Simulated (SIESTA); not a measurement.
BaMn2As2:

```xyz
5
Lattice="-2.1318 2.1318 6.6905 2.1318 -2.1318 6.6905 2.1318 2.1318 -6.6905" Properties=species:S:1:pos:R:3 pbc="T T T"
Ba    0.0000    0.0000    0.0000
As    0.0000    0.0000    4.8429
As    0.0000    0.0000    8.5381
Mn    2.1318    0.0000    3.3452
Mn    0.0000    2.1318    3.3452
```

The cell is a database's computed one.

Base run:

- Program: SIESTA 5.4.2
- Functional: PBEsol
- Potentials or basis: PseudoDojo 0.4 standard (PBEsol files)
- Basis: DZP (energy shift 0.003 Ry; two zetas on semicore shells; d shell added on Ba)
- Grid cutoff: 800 Ry
- Energy shift: 0.003 Ry
- k mesh: 9 × 9 × 9
- Occupations: fermi-dirac, width 0.05 eV
- Spin: collinear spin, ferromagnetic start
- Starting moments: [0.0, 0.0, 0.0, 4.0, 4.0] μB

Its results: band gap on the k mesh none (metal or under the smearing width); pressure -6.2 GPa; net moment 7.95 μB per cell; site moments Ba +0.04; As -0.06; Mn +4.02 μB; largest force 0.608 eV/Å.

Q: The run is repeated on the same cell with these changes: functional from PBEsol to LDA; potentials or basis from PseudoDojo 0.4 standard (PBEsol files) to PseudoDojo 0.4 standard (LDA files). What comes out?

A: Band gap on the k mesh none (metal or under the smearing width); pressure -9.4 GPa; net moment 7.52 μB per cell; site moments Ba +0.03; As -0.07; Mn +3.82 μB; largest force 0.975 eV/Å.

Caveats: this set's barium file shifts pressures by up to 1 GPa against other sets; short orbitals over semicore shells can move pressures by several GPa; spin-orbit coupling is left out, which moves the levels of the heavy elements; the basis of atomic orbitals isn't converged, which shifts pressures, moduli and gaps; only a ferromagnetic start was run, and an antiferromagnetic order may lie lower in energy.

Wall-clock times with 5 atoms in the input: PBEsol band structure, 6.1 min; LDA band structure, 6.7 min. They ran on one thread of Intel Xeon 6975P-C (Granite Rapids). Launch command of the longer: `siesta < BaMn2As2.fdf > BaMn2As2.out 2>&1`. This isn't a like-for-like benchmark. The hosts were shared with other jobs.
